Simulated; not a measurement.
# Y2SeO2: what changed settings do

The task: vary one input for Y2SeO2 at random, run each variation, and where one fails, undo its changes one group at a time.

Computed with an electronic-structure code (DFT PBE, scalar-relativistic, plane waves, PAW for the reference; the trials change it, as their inputs show, unless a step's input says otherwise).

8 further runs of the same task are left out: 2 that didn't finish, 6 set aside as unsound or not needed.

## 1. Starting point

It takes space group P-3m1 (No. 164, trigonal). The conventional cell has a = 3.831 Å, b = 3.831 Å, c = 6.799 Å, α = 90.00°, β = 90.00°, γ = 120.00°. Around Y (site symmetry 3m) lie 4 O at 2.28 Å and 3 Se at 2.97 Å. Se (site symmetry -3m) has 6 Y at 2.97 Å as nearest neighbours. O (site symmetry 3m) is surrounded by 4 Y at 2.28 Å.

Coordinates:

```cif
data_structure
_symmetry_space_group_name_H-M 'P 1'
_symmetry_Int_Tables_number 1
_cell_length_a 3.8306
_cell_length_b 3.8306
_cell_length_c 6.7995
_cell_angle_alpha 90.000
_cell_angle_beta 90.000
_cell_angle_gamma 120.000
_cell_volume 86.41
loop_
_atom_site_label
_atom_site_type_symbol
_atom_site_fract_x
_atom_site_fract_y
_atom_site_fract_z
_atom_site_occupancy
Y1 Y 0.33333 0.66667 0.29101 1
Y2 Y 0.66667 0.33333 0.70899 1
Se1 Se 0.00000 0.00000 0.00000 1
O1 O 0.33333 0.66667 0.62565 1
O2 O 0.66667 0.33333 0.37435 1
```

Source of the structure: the Materials Project (structure only). It is taken as it stands there.

## 2. The reference input

input.yaml reads:

```yaml
crystal:
  lattice:
    - [3.8305997864, 0.0, 0.0]
    - [-1.9152998932, 3.3173967267, 0.0]
    - [0.0, 0.0, 6.7994962]
  atoms:
    - { symbol: "Y", position: [0.33333333, 0.66666667, 0.29100557] }
    - { symbol: "Y", position: [0.66666667, 0.33333333, 0.70899443] }
    - { symbol: Se, position: [0.0, 0.0, 0.0] }
    - { symbol: O, position: [0.33333333, 0.66666667, 0.62565032] }
    - { symbol: O, position: [0.66666667, 0.33333333, 0.37434968] }
basis:
  ecutwfc: 420
kpoints:
  mp_grid: { grid: [6, 6, 2] }
hamiltonian:
  xc: pbe
scf:
  occupations: { method: gaussian, width: 0.1 }
output:
  forces: true
  stress: true
  eigenvalues: true
```

Its results, from an earlier run: -2862.3789 eV/atom at zero smearing, pressure 1.54 GPa, largest force 0.041 eV/Å, gap on the mesh 2.17 eV, in 7 SCF cycles and 4.5 s.

Settings here are deliberately varied, not converged. Energies are extrapolated to zero smearing. Many trials also carry a cap on SCF cycles, which stays when other changes are undone.

## 3. Trial 1

input.yaml reads:

```yaml
crystal:
  lattice:
    - [3.8305997864, 0.0, 0.0]
    - [-1.9152998932, 3.3173967267, 0.0]
    - [0.0, 0.0, 6.7994962]
  atoms:
    - { symbol: "Y", position: [0.3333333333, 0.6666666667, 0.29100557] }
    - { symbol: "Y", position: [0.6666666667, 0.3333333333, 0.70899443] }
    - { symbol: Se, position: [0.0, 0.0, 0.0] }
    - { symbol: O, position: [0.3333333333, 0.6666666667, 0.62565032] }
    - { symbol: O, position: [0.6666666667, 0.3333333333, 0.37434968] }
basis:
  ecutwfc: "31 Ry"
kpoints:
  mp_grid: { grid: [6, 6, 2] }
hamiltonian:
  xc: pbe
scf:
  occupations: { method: fixed }
  lower_state_search: "off"
output:
  forces: true
  stress: true
  eigenvalues: true
```

On the command line:

```bash
dft run input.yaml --threads 1 --pin off --max-ram 1331MiB --backend cpu --events-out ev --progress --plain --runs-dir out
```

Standard output, cut to the lines that bear on the results:

```text
[...]
SCF converged after 7 iterations
Free energy (F): -14311.895308 eV
[...]
E sigma→0 (E₀):  -14311.895308 eV
Fermi energy:    10.322551 eV
[...]
--- Forces (eV/Å), atoms counted from 1 ---
  atom   1  Y      0.00000000    -0.00000000    -0.04069223
  atom   2  Y      0.00000000     0.00000000     0.04069223
  atom   3  Se     0.00000000     0.00000000     0.00000000
  atom   4  O      0.00000000    -0.00000000     0.03597881
  atom   5  O     -0.00000000     0.00000000    -0.03597881
[...]
--- Stress (GPa, compression-positive) ---
        1.435249       0.000000      -0.000000
       -0.000000       1.435249       0.000000
       -0.000000      -0.000000       1.737362
  P = ⅓ Tr σ = 1.5360 GPa (15.360 kbar)
--- Band table (eV; the first three rows and the last of 14) ---
[...]
```

It took 4.2 s on 1 thread of an x86-64 CPU, shared host; peak memory 0.37 GiB.

The run converges in 7 SCF iterations on 14 irreducible k-points: energy 0.16 meV per atom below the reference, pressure 1.54 GPa, largest force 0.041 eV/Å, gap between the k-points 2.17 eV.

## 4. Trial 2

input.yaml reads:

```yaml
crystal:
  lattice:
    - [3.8305997864, 0.0, 0.0]
    - [-1.9152998932, 3.3173967267, 0.0]
    - [0.0, 0.0, 6.7994962]
  atoms:
    - { symbol: "Y", position: [0.3333333333, 0.6666666667, 0.29100557] }
    - { symbol: "Y", position: [0.6666666667, 0.3333333333, 0.70899443] }
    - { symbol: Se, position: [0.0, 0.0, 0.0] }
    - { symbol: O, position: [0.3333333333, 0.6666666667, 0.62565032] }
    - { symbol: O, position: [0.6666666667, 0.3333333333, 0.37434968] }
basis:
  ecutwfc: 420
kpoints:
  mp_grid: { grid: [6, 6, 2] }
hamiltonian:
  xc: lda
scf:
  occupations: { method: gaussian, width: 0.1 }
output:
  forces: true
  stress: true
  eigenvalues: true
```

On the command line:

```bash
dft run input.yaml --threads 1 --pin off --max-ram 1331MiB --backend cpu --events-out ev --progress --plain --runs-dir out
```

Standard output, cut to the lines that bear on the results:

```text
[...]
SCF converged after 7 iterations
Free energy (F): -13995.964056 eV
[...]
E sigma→0 (E₀):  -13995.964056 eV
Fermi energy:    11.013878 eV
[...]
--- Forces (eV/Å), atoms counted from 1 ---
  atom   1  Y      0.00000000    -0.00000000     0.23708371
  atom   2  Y      0.00000000     0.00000000    -0.23708371
  atom   3  Se     0.00000000    -0.00000000     0.00000000
  atom   4  O     -0.00000000    -0.00000000    -0.03546092
  atom   5  O      0.00000000     0.00000000     0.03546092
[...]
--- Stress (GPa, compression-positive) ---
       -6.139872      -0.000000      -0.000000
        0.000000      -6.139872       0.000000
       -0.000000       0.000000      -6.060836
  P = ⅓ Tr σ = -6.1135 GPa (-61.135 kbar)
--- Band table (eV; the first three rows and the last of 14) ---
[...]
```

It took 4.8 s on 1 thread of an x86-64 CPU, shared host; peak memory 0.37 GiB.

The run converges in 7 SCF iterations on 14 irreducible k-points: pressure -6.11 GPa, largest force 0.237 eV/Å, gap between the k-points 1.98 eV.

## 5. Trial 3

input.yaml reads:

```yaml
crystal:
  lattice:
    - [3.8305997864, 0.0, 0.0]
    - [-1.9152998932, 3.3173967267, 0.0]
    - [0.0, 0.0, 6.7994962]
  atoms:
    - { symbol: "Y", position: [0.3333333333, 0.6666666667, 0.29100557] }
    - { symbol: "Y", position: [0.6666666667, 0.3333333333, 0.70899443] }
    - { symbol: Se, position: [0.0, 0.0, 0.0] }
    - { symbol: O, position: [0.3333333333, 0.6666666667, 0.62565032] }
    - { symbol: O, position: [0.6666666667, 0.3333333333, 0.37434968] }
basis:
  ecutrho_ratio: 12
kpoints:
  mp_grid: { grid: [6, 6, 2] }
hamiltonian:
  xc: pbe
scf:
  occupations: { method: gaussian, width: 0.1 }
  lower_state_search: heavy
  max_iter: 98
output:
  forces: true
  stress: true
  eigenvalues: true
```

On the command line:

```bash
dft run input.yaml --threads 1 --pin off --max-ram 1331MiB --backend cpu --events-out ev --progress --plain --runs-dir out
```

Standard output:

```text
Error: YAML parse error: error: line 20 column 3: unknown variant `heavy`, expected one of off, light, standard, full
  --> <input>:20:3
   |
18 | scf:
19 |   occupations: { method: gaussian, width: 0.1 }
20 |   lower_state_search: heavy
   |   ^ unknown variant `heavy`, expected one of off, light, standard, full
21 |   max_iter: 98
22 | output:
   |
```

Wall time 0.03 s (1 thread, shared host); peak memory 0.05 GiB.

The program refuses the input.

## 6. Trial 3, with the search for lower states set back

input.yaml: that of step 5 with these lines changed.

```diff
@@ -19,3 +19,2 @@
   occupations: { method: gaussian, width: 0.1 }
-  lower_state_search: heavy
   max_iter: 98
```

On the command line:

```bash
dft run input.yaml --threads 1 --pin off --max-ram 1331MiB --backend cpu --events-out ev --progress --plain --runs-dir out
```

Standard output, cut to the lines that bear on the results:

```text
Warning: RAYON_NUM_THREADS=1 ignored (pool sized by the plan → 1); use --threads N
[...]
Pseudopotentials: kind: paw
Pseudopotential: Y, paw, valence charge 11, recommended cutoff 420 eV (normal), Y.paw
Pseudopotential: Se, paw, valence charge 16, recommended cutoff 420 eV (normal), Se.paw
Pseudopotential: O, paw, valence charge 6, recommended cutoff 420 eV (normal), O.paw
Functional definition: PBE
[...]
Crystal: 5 atoms, lattice volume = 86.405 Å³
Basis set: ecut = 420 eV, 1667 PW (Γ), exchange–correlation on 90×90×160 points (8 copies of the dense FFT grid, shifted against one another)
Bands: 30, of which v1, the nominal top of the filled ones, is band 25 counted from 1 (24 counted from 0)
Symmetry: 12 space group operations
Space group: P-3m1 (ITA 164), of the structure as read, at distance tolerance 4.4e-5 Å
k-points: 14 of 72
[...]
SCF iter   1: F=—  HF=-14311.895296 eV  |F-HF|=—  |Δ(HF+E_count)|=         —  Δρ=1.49e-3  dr2=6.98e-4  ethr=1.77e-3  ⟨swp⟩=5.6  Hψ=1625  notcnv=0
[...]
SCF iter   7: F=-14311.894501 eV  HF=-14311.894501 eV  |F-HF|=9.37e-9  |Δ(HF+E_count)|=   6.58e-8  Δρ=3.42e-6  dr2=6.57e-9  ethr=2.00e-10  ⟨swp⟩=4.9  Hψ=1669  notcnv=0
[...]
SCF converged after 7 iterations
Free energy (F): -14311.894501 eV
[...]
E sigma→0 (E₀):  -14311.894501 eV
Fermi energy:    11.408317 eV
[...]
--- Forces (eV/Å), atoms counted from 1 ---
  atom   1  Y     -0.00000000    -0.00000000    -0.04063184
  atom   2  Y     -0.00000000     0.00000000     0.04063184
  atom   3  Se     0.00000000    -0.00000000     0.00000000
  atom   4  O      0.00000000    -0.00000000     0.03597492
  atom   5  O      0.00000000     0.00000000    -0.03597492
[...]
--- Stress (GPa, compression-positive) ---
        1.434907      -0.000000      -0.000000
       -0.000000       1.434907       0.000000
       -0.000000       0.000000       1.737041
  P = ⅓ Tr σ = 1.5356 GPa (15.356 kbar)
--- Band table (eV; the first three rows and the last of 14) ---
[...]
```

It took 7 s on 1 thread of an x86-64 CPU, shared host; peak memory 0.51 GiB.

The run converges in 7 SCF iterations on 14 irreducible k-points: the reference's energy to 0.01 meV per atom, pressure 1.54 GPa, largest force 0.041 eV/Å, gap between the k-points 2.17 eV.

## 7. Trial 4

input.yaml reads:

```yaml
crystal:
  lattice:
    - [3.8305997864, 0.0, 0.0]
    - [-1.9152998932, 3.3173967267, 0.0]
    - [0.0, 0.0, 6.7994962]
  atoms:
    - { symbol: "Y", position: [0.3333333333, 0.6666666667, 0.29100557] }
    - { symbol: "Y", position: [0.6666666667, 0.3333333333, 0.70899443] }
    - { symbol: Se, position: [0.0, 0.0, 0.0] }
    - { symbol: O, position: [0.3333333333, 0.6666666667, 0.62565032] }
    - { symbol: O, position: [0.6666666667, 0.3333333333, 0.37434968] }
total_charge: -2
basis:
  ecutwfc: 280
  precision: f64
kpoints:
  mp_grid: { grid: [6, 6, 2] }
hamiltonian:
  xc: pbe
scf:
  occupations: { method: fixed }
output:
  forces: true
  stress: true
  eigenvalues: true
```

On the command line:

```bash
dft run input.yaml --threads 1 --pin off --max-ram 1331MiB --backend cpu --events-out ev --progress --plain --runs-dir out
```

Standard output, cut to the lines that bear on the results:

```text
Warning: basis.ecutwfc = 280 eV is below the records' recommended 420 eV, and the density's cutoff is lower with it unless basis.ecutrho_ratio is high enough to keep the records' density cutoff: compare with a run at a higher cutoff
Warning: RAYON_NUM_THREADS=1 ignored (pool sized by the plan → 1); use --threads N
[...]
Pseudopotentials: kind: paw
Pseudopotential: Y, paw, valence charge 11, recommended cutoff 420 eV (normal), Y.paw
Pseudopotential: Se, paw, valence charge 16, recommended cutoff 420 eV (normal), Se.paw
Pseudopotential: O, paw, valence charge 6, recommended cutoff 420 eV (normal), O.paw
Functional definition: PBE
[...]
Crystal: 5 atoms, lattice volume = 86.405 Å³
Basis set: ecut = 280 eV, 907 PW (Γ), exchange–correlation on 48×48×80 points (8 copies of the dense FFT grid, shifted against one another)
Bands: 32, of which v1, the nominal top of the filled ones, is band 26 counted from 1 (25 counted from 0)
Symmetry: 12 space group operations
Space group: P-3m1 (ITA 164), of the structure as read, at distance tolerance 4.4e-5 Å
k-points: 14 of 72
[...]
SCF iter   1: F=—  HF=-14288.120703 eV  |F-HF|=—  |Δ(HF+E_count)|=         —  Δρ=1.06e-1  dr2=1.22e1  ethr=1.77e-3  ⟨swp⟩=4.6  Hψ=1577  notcnv=0  defer=44
[...]
SCF iter   9: F=-14283.620717 eV  HF=-14283.620717 eV  |F-HF|=6.80e-10  |Δ(HF+E_count)|=   9.92e-8  Δρ=3.53e-6  dr2=1.25e-8  ethr=1.92e-10  ⟨swp⟩=9.9  Hψ=1865  notcnv=0
[...]
SCF converged after 9 iterations
Free energy (F): -14283.620717 eV
[...]
E sigma→0 (E₀):  -14283.620717 eV
Fermi energy:    13.636121 eV
[...]
--- Forces (eV/Å), atoms counted from 1 ---
  atom   1  Y      0.00000000    -0.00000000     0.13964778
  atom   2  Y      0.00000000     0.00000000    -0.13964778
  atom   3  Se    -0.00000000     0.00000000     0.00000000
  atom   4  O      0.00000000     0.00000000     0.27948894
  atom   5  O     -0.00000000    -0.00000000    -0.27948894
[...]
--- Stress (GPa, compression-positive) ---
      -11.272278       0.000000      -0.000000
        0.000000     -11.272278      -0.000000
       -0.000000       0.000000     -14.473504
  P = ⅓ Tr σ = -12.3394 GPa (-123.394 kbar)
--- Band table (eV; the first three rows and the last of 14) ---
[...]
```

It took 4.5 s on 1 thread of an x86-64 CPU, shared host; peak memory 0.34 GiB.

The run converges in 9 SCF iterations on 14 irreducible k-points: pressure -12.34 GPa (with the neutralising background of the charged cell), largest force 0.279 eV/Å, no gap on the mesh. It warns that bands overlap at the filling; that the cutoff lies under the recommended one.

[end of part 1 of 2]
